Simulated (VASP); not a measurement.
# Optical spectrum of independent particles: compounds in the CsCl structure

r2SCAN, independent-particle dielectric function, VASP 6.6.1. Cutoff, mesh and other numerical settings are chosen for each system.

| System | ε at zero frequency, electronic | Refractive index at 633 nm | Refractive index at 1064 nm | Direct gap on the mesh (eV) |
|---|---|---|---|---|
| NaH | 3.04 | 1.80 | 1.76 | 5.09 |
| LiF | 2.01 | 1.43 | 1.42 | 9.32 |
| KF | 2.07 | 1.45 | 1.44 | 7.20 |
| NaCl | 2.72 | 1.67 | 1.66 | 5.31 |
| AgCl | 4.98 | 2.36 | 2.27 | 2.72 |
| TlCl | 5.08 | 2.38 | 2.29 | 2.51 |
| KBr | 2.83 | 1.71 | 1.69 | 4.86 |
| RbBr | 2.88 | 1.73 | 1.71 | 4.99 |
| CsBr | 3.01 | 1.76 | 1.74 | 5.17 |
| KI | 3.29 | 1.86 | 1.83 | 4.41 |
| CsI | 3.35 | 1.87 | 1.84 | 4.69 |

Over these 11 rows, direct gap on the mesh falls as ε at zero frequency, electronic rises (rank correlation -0.91).

Limits: The pull between electron and hole is left out; the onset follows the functional's gap, which semilocal functionals make too small; not each of these compounds or elements is stable in this structure; spin-orbit coupling is left out, which matters most with heavy elements; the meshes are coarse for spectra: peaks stand apart that denser ones merge, and ε at zero frequency can come out too high, most of all with small gaps.

## Input for TlCl

INCAR:
```
PREC = Accurate
ENCUT = 300
ISMEAR = 0
SIGMA = 0.02
EDIFF = 1E-7
LASPH = T
KPAR = 4
LWAVE = T
LCHARG = F
LOPTICS = T
ALGO = Normal
NBANDS = 26
NEDOS = 2000
CSHIFT = 0.1
METAGGA = R2SCAN
LMIXTAU = T
```

KPOINTS:
```
k-points
0
Gamma
  12 12 12
```

POSCAR:
```
TlCl
1.0
    3.8340000000      0.0000000000      0.0000000000
    0.0000000000      3.8340000000      0.0000000000
    0.0000000000      0.0000000000      3.8340000000
Tl Cl
1 1
Direct
    0.0000000000      0.0000000000      0.0000000000
    0.5000000000      0.5000000000      0.5000000000
```

Commands:
```
cat potpaw_PBE.64/Tl_d/POTCAR potpaw_PBE.64/Cl/POTCAR > POTCAR
mpirun -np 4 vasp_std > vasp.out
```

Time and hardware: 11 timed runs behind this (inputs of 2 atoms) took 15 to 91 s of wall time each (median 26 s), on 4 MPI ranks of various AMD EPYC and Intel Xeon processors. The hosts were shared, so the times are rough.
